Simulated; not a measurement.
# YAu: pressure against volume scale

Periodic Kohn-Sham DFT of a crystal at fixed atoms, scaled to volume_scale times the given cell; pressure positive in compression, energy less spherical unpolarised free atoms, largest_vzz the field gradient of largest size among the nuclei. The results are calculated, by an electronic-structure code.

The cell before it is scaled or strained (space group Pm-3m, No. 221):
```
CELL_PARAMETERS angstrom
3.58660 0.00000 0.00000
0.00000 3.58660 0.00000
0.00000 0.00000 3.58660
ATOMIC_POSITIONS crystal
Y 0.50000 0.50000 0.50000
Au 0.00000 0.00000 0.00000
```

Settings of every row: method frozen-core PAW; functional PBE; relativity scalar; k mesh 10x10x10; filling fermi-dirac; smearing width 0.03 eV; wave cutoff 420 eV; paw set soft_2.

Atom start moment: 0 on all atoms.

Limits: no spin-orbit coupling on heavy atoms; the cell comes from a prototype or a list of computed structures and needn't be the stable phase.

| row | volume scale | V (Å³/atom) | pressure (GPa) |
| --- | --- | --- | --- |
| 1 | 0.96 | 22.146 | 5.712 |
| 2 | 0.98 | 22.607 | ? |
| 3 | 1 | 23.069 | 1.551 |
| 4 | 1.02 | 23.53 | -0.216 |
| 5 | 1.04 | 23.991 | -1.802 |

Question: what pressure should row 2 give?

Worked fit of pressure. Take u = (V_r/V)^(2/3) − 1 with V_r = 23.3 Å³ an atom, which is twice the finite (Eulerian) strain; such expansions in the strain, on which the Birch-Murnaghan equation of state is built, carry the rest volume and the bulk modulus. The shown rows have u = 0.03444, 0.00666, -0.00653, -0.0193. Least squares give pressure = 0.642 + 134.013 × u + 383.17 × u² GPa; a straight line predicts inner rows, each left out in turn, worse (root mean square 0.17 against 0.0015 GPa). The rows lie off it by 0.000, -0.001, 0.001, 0.000. The pressure vanishes at u = -0.0049, or V = 23.47 Å³ an atom, and there the bulk modulus at fixed shape and fractions is B = −V dP/dV = (2/3)(1 + u) dP/du = 86.4 GPa. The withheld row has u = 0.02033, so the fit gives 0.642 + 134.013 × (0.02033) + 383.17 × (0.02033)² = 3.525 GPa.

The calculation gave 3.519 GPa. The fit lies 0.006 GPa (0.08 % of the column's range) above it; its largest miss of a shown row is 0.001 GPa.

Cost: 5 timed runs behind this (inputs of 2 atoms) took 2.8 to 9.2 s of wall time each (median 3.3 s), on one thread (processor not recorded). Launch command: `dft run input.yaml --threads 1 --pin off --max-ram 2048MiB --backend cpu --events-out ev --progress --plain --runs-dir out`. The program was a development build.
